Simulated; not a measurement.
Runs of the program on VS2. Symmetry: P-3m1, No. 164, trigonal system. The conventional cell has a = 3.270 Å, b = 3.270 Å, c = 5.933 Å, α = 90.00°, β = 90.00°, γ = 120.00°. V (site symmetry -3m) is surrounded by 6 S at 2.36 Å. S (site symmetry 3m) has 3 V at 2.36 Å as nearest neighbours. The cell is a database's computed one.

| task | level | cell | smearing | points for each segment of the path | gap on the mesh (eV) | pressure (GPa) | moment (μB) | relaxed volume (Å³/atom) | largest force (eV/Å) |
| --- | --- | --- | --- | --- | --- | --- | --- | --- | --- |
| relaxation of cell and atoms | PBE | relaxed | fermi-dirac 0.05 eV | - | - | 0.0 | 0.52 | 19.90 | - |
| relaxation of cell and atoms | PBEsol | relaxed | fermi-dirac 0.05 eV | - | none | 0.0 | 0.00 | 16.25 | - |
| band structure | PBE | as given | fermi-dirac 0.05 eV | 14 | none | -0.7 | 0.70 | - | 0.16 |
| band structure | LDA | as given | fermi-dirac 0.05 eV | 14 | none | -8.5 | (b) | - | 0.24 |
| band structure | PBEsol | as given | fermi-dirac 0.05 eV | 14 | none | -5.3 | (a) | - | 0.05 |
| relaxation of cell and atoms | LDA | relaxed | fermi-dirac 0.05 eV | - | none | 0.0 | 0.00 | (c) | - |
| single point | PBE | as given | gaussian 0.011 eV | - | none | -0.7 | 0.74 | - | 0.16 |

Alike in all rows: potentials or basis built-in PAW; spin collinear, ferromagnetic start; k mesh 9 × 9 × 5; cutoff (eV) 420.

Task: Fill in the values left out.

Result: (a) 0.61; (b) 0.35; (c) 15.46.

Caveats: this functional lacks dispersion, which binds the layers, so the pressure and a relaxed spacing across them are unreliable (some runs); the PAW data sets come from PBE, with cores solved anew for the run's functional, which leaves a small shift of forces and pressure (some runs); the plane-wave basis is chosen anew once the cell has moved, so the energies of steps on either side of that aren't comparable (some runs); the starting moments weren't kept (some runs); the volume moved by over 15 % (some runs).

A gap of «none» marks a metal or a gap under the smearing width.

Wall times with 3 atoms in the input: PBE single point, 3.9 s; PBE band structure, 6.3 s; PBEsol band structure, 7.6 s; LDA band structure, 8.1 s; LDA cell relaxation, 18 s; PBEsol cell relaxation, 23 s; PBE cell relaxation, 35 s. They ran on 2 threads of Intel Xeon Platinum 8175M (Skylake/Cascade Lake). Launch command: `dft run input.yaml --threads 2 --pin off --max-ram 5632MiB --backend cpu --events-out ev --progress --plain --runs-dir out`. This isn't a like-for-like benchmark. The hosts were shared with other jobs. The program was a development build.
